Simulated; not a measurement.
# TiH8N2F6 — 47Ti NMR of the central transition

Cell: a computed structure from the Materials Project (it need not be an observed phase), taken as it stands.

Space group C2/m (No. 12); a = 9.9317, b = 5.7399, c = 4.7595 Å, β = 90.44°.

```
site  Wyckoff  site symmetry       x       y       z
  Ti       2a            2/m  0.0000  0.0000  0.0000
  H2       4i              m  0.6655  0.0000  0.0277
  H4       8j              1  0.2830  0.8541  0.6914
  H6       4i              m  0.4292  0.0000  0.6874
   N       4i              m  0.6675  0.0000  0.2430
 F12       8j              1  0.5776  0.2657  0.7764
 F13       4i              m  0.8432  0.0000  0.7755
```

One atom of each set is listed; the run and its k-mesh use a cell of 17 atoms with edges of 5.74, 5.74, 4.76 Å.

Method: Kohn–Sham DFT, r2SCAN, plane waves and PAW, scalar-relativistic, 500 eV cutoff, Γ-centred 5×5×5 k-points, Fermi–Dirac smearing 0.02 eV.

47Ti has I = 5/2 and Q = 302.0 mb (Pyykkö 2018); at 7.05 T its Larmor frequency is ν₀ = 16.9 MHz. Only the quadrupole interaction is simulated: positions count from each site's isotropic chemical shift, and J coupling is left out, as are shift anisotropy and dipolar coupling, which fast spinning averages.

Question: What does the 47Ti spectrum (fast magic-angle spinning) show for each site?

Answer: 

```tsv
site	first shell	C_Q (MHz)	η	P_Q (MHz)	δ_QIS (ppm)	breadth (kHz)
Ti	6 F at 1.88 Å	5.02	0.10	5.03	-528	19.7
```

δ_QIS = −(ν_Q²/30ν₀²)[I(I+1) − 3/4](1 + η²/3) × 10⁶ ppm with ν_Q = 3|C_Q|/[2I(2I−1)]; it falls as 1/B₀² in ppm, and the breadth as 1/B₀ in kHz.

The broadest static pattern spans 50 kHz. The table holds for spinning faster than that; slower spinning leaves sidebands.

Run time: a run of the calculation behind this (17 atoms in its input) needed 22 s of wall time on one thread of Intel Xeon 6975P-C (Granite Rapids). Launch command: `dft run input.yaml --threads 1 --pin off --max-ram 2560MiB --backend cpu --events-out ev --progress --plain --runs-dir out`. The host was shared, so the time is rough. The program was a development build.
